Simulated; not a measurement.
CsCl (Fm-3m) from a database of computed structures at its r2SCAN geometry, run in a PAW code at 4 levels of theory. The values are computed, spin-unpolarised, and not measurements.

The LDA input:
```yaml
crystal:
  lattice:
    - [0.0, 3.5020953144, 3.5020953144]
    - [3.5020953144, 0.0, 3.5020953144]
    - [3.5020953144, 3.5020953144, 0.0]
  atoms:
    - { symbol: Cs, position: [0.0, 0.0, 0.0] }
    - { symbol: Cl, position: [0.5, 0.5, 0.5] }
kpoints:
  mp_grid: { grid: [6, 6, 6] }
  band_path:
    path:
      - [0.0, 0.0, 0.0]
      - [0.5, 0.0, 0.5]
      - [0.625, 0.25, 0.625]
      - [0.375, 0.375, 0.75]
      - [0.5, 0.5, 0.5]
      - [0.5, 0.25, 0.75]
      - [0.0, 0.5, 0.5]
    npoints: 1
hamiltonian:
  xc: lda
scf:
  occupations: { method: fixed }
  n_extra_bands: 4
output:
  forces: true
  stress: true
  eigenvalues: true
```

Main results, then, where recorded, the levels near the gap in eV from the Fermi energy (columns number the bands from 0), one row a point of the path (Γ, X, U, K, L, W, X):
```
Crystal: 2 atoms, lattice volume = 85.904 Å³
Symmetry: 48 space group operations
Space group: Fm-3m (ITA 225)
```
```
Basis set: ecut = 420 eV, 1687 PW (Γ)
k-points: 16 of 216
SCF 1 converged in 6 iterations: F = -6552.866865 eV  dr2 = 7.38e-9
Free energy (F): -6552.866865 eV
Fermi energy:    0.870504 eV
--- Stress (GPa, compression-positive) ---
       -1.663001       0.000000       0.000000
        0.000000      -1.663001       0.000000
        0.000000       0.000000      -1.663001
  P = ⅓ Tr σ = -1.6630 GPa (-16.630 kbar)
```
```tsv
band_5	band_6	band_7	band_8	band_9	band_10
-0.022	-0.022	-0.022	4.491	6.805	6.805
-0.013	0.000	0.000	5.208	7.068	8.724
-0.282	-0.177	-0.031	5.909	7.609	7.843
-0.282	-0.177	-0.031	5.909	7.609	7.843
-0.698	-0.381	-0.381	6.662	7.380	8.559
-0.423	-0.029	-0.029	6.576	6.576	7.847
-0.013	0.000	0.000	5.208	7.068	8.724
```

LDA gives an indirect gap of 4.49 eV, from X to Γ; the least direct gap is 4.51 eV at Γ.

Problem. In the first input these blocks are replaced (the band path and keys that only write files left aside):
```yaml
hamiltonian:
  xc: r2scan
```
What comes out?

Solution.
```
Basis set: ecut = 500 eV, 2133 PW (Γ)
k-points: 16 of 216
SCF 1 converged in 6 iterations: F = -6773.930533 eV  dr2 = 8.73e-9
Free energy (F): -6773.930533 eV
Fermi energy:    0.771281 eV
--- Stress (GPa, compression-positive) ---
        0.014770       0.000000       0.000000
        0.000000       0.014770       0.000000
        0.000000       0.000000       0.014770
  P = ⅓ Tr σ = 0.0148 GPa (0.148 kbar)
```
```tsv
band_5	band_6	band_7	band_8	band_9	band_10
-0.024	-0.024	-0.024	5.486	7.577	7.577
-0.007	0.000	0.000	5.915	8.111	9.575
-0.254	-0.166	-0.024	6.626	8.370	8.829
-0.254	-0.166	-0.024	6.626	8.370	8.829
-0.626	-0.358	-0.358	7.423	8.206	9.362
-0.391	-0.024	-0.024	7.306	7.306	8.810
-0.007	0.000	0.000	5.915	8.111	9.575
```
The r2SCAN gap is indirect, 5.49 eV (X to Γ), below the direct gap of 5.51 eV at Γ. The mean stress is close to zero (0.01 GPa).

Problem. In the first input these blocks are replaced (the band path and keys that only write files left aside):
```yaml
kpoints:
  mp_grid: { grid: [4, 4, 4] }
hamiltonian:
  xc: hse06
```
What comes out?

Solution.
```
Basis set: ecut = 420 eV, 1687 PW (Γ)
k-points: 8 of 64
SCF 1 stopped early in 2 iterations: F = -6754.224721 eV  dr2 = 3.40e-5
Exchange kernel: α = 0.2500, screened, ω = 0.2079 Å⁻¹, Wigner–Seitz truncation, v(0) = 1043.7376 eV·Å³, q-mesh 4×4×4
SCF 2 stopped early in 5 iterations: F = -6759.953394 eV  dr2 = 8.28e-7
hybrid outer 1: dexx = +1.847e-3 eV, tail = 5.74e-6 eV
SCF 3 converged in 3 iterations: F = -6759.953448 eV  dr2 = 1.11e-8
hybrid outer 2: dexx = +8.522e-8 eV, tail = 2.50e-8 eV, Δε = 1.58e-3 eV
Free energy (F): -6759.953448 eV
Fermi energy:    0.197402 eV
--- Stress (GPa, compression-positive) ---
        0.214804       0.000000       0.000000
        0.000000       0.214804       0.000000
        0.000000       0.000000       0.214804
  P = ⅓ Tr σ = 0.2148 GPa (2.148 kbar)
```
```tsv
band_5	band_6	band_7	band_8	band_9	band_10
-0.028	-0.028	-0.028	6.170	8.368	8.368
0.000	0.000	0.000	6.751	8.742	10.423
-0.268	-0.178	-0.019	7.469	9.243	9.502
-0.268	-0.178	-0.019	7.469	9.243	9.502
-0.657	-0.383	-0.383	8.259	9.038	10.168
-0.420	-0.020	-0.020	8.160	8.160	9.488
0.000	0.000	0.000	6.751	8.742	10.423
```
The HSE06 gap is indirect, 6.17 eV (X to Γ), below the direct gap of 6.20 eV at Γ. The mean stress, +0.2 GPa, is small, and the program warns that its thresholds are loose for a hybrid's stress.

DDH-PBE0. Against the first input these blocks differ (the band path and keys that only write files left aside):
```yaml
crystal:
  host: atoms
kpoints:
  mp_grid: { grid: [4, 4, 4] }
hamiltonian:
  xc:
    exchange: pbe
    correlation: pbe
    exx: { coeff: inverse_dielectric }
```

```
ε∞ on k-mesh 4×4×4 of a primitive cell: xx 2.4038, yy 2.4038, zz 2.4038; 3/Tr ε∞, of that cell with its empty space = 0.4160084891150883
Basis set: ecut = 420 eV, 1687 PW (Γ)
k-points: 8 of 64
SCF 1 stopped early in 2 iterations: F = -6754.224365 eV  dr2 = 5.27e-5
SCF 2 stopped early in 6 iterations: F = -6762.492983 eV  dr2 = 3.77e-6
hybrid outer 1: dexx = +1.218e-2 eV, tail = 4.25e-5 eV
SCF 3 converged in 4 iterations: F = -6762.493255 eV  dr2 = 6.24e-9
hybrid outer 2: dexx = +1.457e-6 eV, tail = 5.83e-8 eV, Δε = 1.84e-3 eV
Free energy (F): -6762.493256 eV
Fermi energy:    -1.112749 eV
--- Stress (GPa, compression-positive) ---
        0.030151       0.000000       0.000000
        0.000000       0.030151       0.000000
        0.000000       0.000000       0.030151
  P = ⅓ Tr σ = 0.0302 GPa (0.302 kbar)
```
```tsv
band_5	band_6	band_7	band_8	band_9	band_10
-0.038	-0.038	-0.038	8.255	10.545	10.545
-0.005	-0.005	0.000	8.845	10.942	12.609
-0.287	-0.196	-0.021	9.585	11.401	11.733
-0.287	-0.196	-0.021	9.585	11.401	11.733
-0.696	-0.417	-0.417	10.411	11.148	12.432
-0.455	-0.022	-0.022	10.296	10.296	11.726
-0.005	-0.005	0.000	8.845	10.942	12.609
```

With DDH-PBE0 the valence top lies at X and the conduction bottom at Γ, 8.25 eV higher; the smallest vertical gap, at Γ, is 8.29 eV. The mean stress, 0.0 GPa, is small, and the program warns that its thresholds are loose for a hybrid's stress.

Small level splittings and stresses of the hybrids carry the error of their coarser meshes.

Totals of different functionals can't be compared.

The runs are scalar-relativistic, without spin-orbit coupling.

The meshes of the hybrids are coarse, so their gaps aren't converged to the digits shown.

Timing: 8 timed runs behind this (inputs of 2 atoms) needed 0.95 to 42 s of wall time each (median 4 s), on 2 threads of Arm Neoverse V1. Of these: LDA single point, 0.95 s; PBE band structure, 1.6 s; PBE relaxation, 2.6 s; r2SCAN single point, 2.6 s; r2SCAN relaxation, 7.4 s; HSE06 single point, 35 s. Launch command: `dft run input.yaml --threads 2 --pin off --max-ram 2211MiB --backend cpu --events-out ev --progress --plain --runs-dir out`. This isn't a like-for-like benchmark. The machines were shared with other jobs. The program was a development build.
